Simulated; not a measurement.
## Pb on an In site in In2O3

Computed with a plane-wave PAW code (scalar-relativistic, PAW set soft_2): PBEsol, collinear spin where a state has unpaired electrons to hold, 420 eV cutoff, k-mesh 2×2×2 shifted by half a step.

The relaxed host crystal (Kohn–Sham gap 1.11 eV over the whole zone):

```
In O
1.0
     2.75622    1.59130    4.84570
    -2.75622    1.59130    4.84570
     0.00000   -3.18261    4.84570
In O
4 6
Direct
  0.64255 0.64255 0.64255
  0.85745 0.85745 0.85745
  0.35745 0.35745 0.35745
  0.14255 0.14255 0.14255
  0.04586 0.75000 0.45414
  0.75000 0.45414 0.04586
  0.45414 0.04586 0.75000
  0.95414 0.25000 0.54586
  0.54586 0.95414 0.25000
  0.25000 0.54586 0.95414
```

Supercell of 40 atoms, rows of the matrix [[-1,1,1],[1,-1,1],[1,1,-1]] times the cell vectors; Pb on an In site at (0.643, 0.643, 0.643) in fractions of the cell above. Atoms are relaxed at the host's cell; charged cells sit in a uniform background.

Distances from the Pb atom (Å), by shell of the perfect crystal:

| shell | perfect crystal | charge +1 | charge 0 |
| --- | --- | --- | --- |
| 3 O | 2.13 | 2.14 | 2.22 |
| 3 O | 2.26 | 2.26 | 2.37 |
| 1 In | 3.12 | 3.18 | 3.23 |
| 3 In | 3.26 | 3.31 | 3.32 |

```json
{"charge": "+1", "moment of the cell (μB)": "0.00", "moment on Pb (μB)": "0.00", "gap of the cell on the mesh (eV)": "2.15", "carriers": "none in the bands"}
{"charge": "0", "moment of the cell (μB)": "1.00", "moment on Pb (μB)": "0.10", "gap of the cell on the mesh (eV)": "0.11", "carriers": "in a band of the host or near its edge"}
```

On this mesh the host's own supercell has a gap of 2.53 eV.

At charge 0 a carrier lies in a band of the host or at its edge (levels aligned by the semicore states), so it isn't shown to be bound to the defect (semilocal functionals spread carriers too far and can miss a bound one), and no level is taken from that state.

No formation energy is given for the neutral state, since the neutral cell holds a carrier in a band.

No transition between neighbouring charges can be given. Lowest charge for a Fermi level at the valence band top: +1, at mid gap: +1, at the conduction band bottom: +1 (among the charges +1, 0). With the Fermi level at the valence band top the state +1 costs 0.39 eV, and 0.95 eV with the Fermi level at mid gap, which lies 0.56 eV above the valence band top; atoms are taken from and to the elements' standard states.

Caveats: semilocal functionals make gaps too small, which shifts levels too; small supercell, so energies and levels can be off by tenths of an eV; the atoms kept the symmetry of the start, so a distorted state could lie lower.

Timing: 6 of the runs behind this took 2.6 s to 2.8 min of wall time each (median 24 s), on 8 threads of Arm Neoverse V1. Among them: PBEsol single point (40 atoms), 2.6 s; PBEsol cell relaxation (10 atoms), 12 s; PBEsol relaxation (2 runs, 40 atoms), 37 s to 2.2 min each; PBEsol phonon run, 2.8 min. Launch command: `dft run input.yaml --threads 8 --pin off --max-ram 16384MiB --backend cpu --events-out ev --progress --plain --runs-dir out`. This isn't a like-for-like benchmark. The machines were shared with other jobs. The program was a development build.
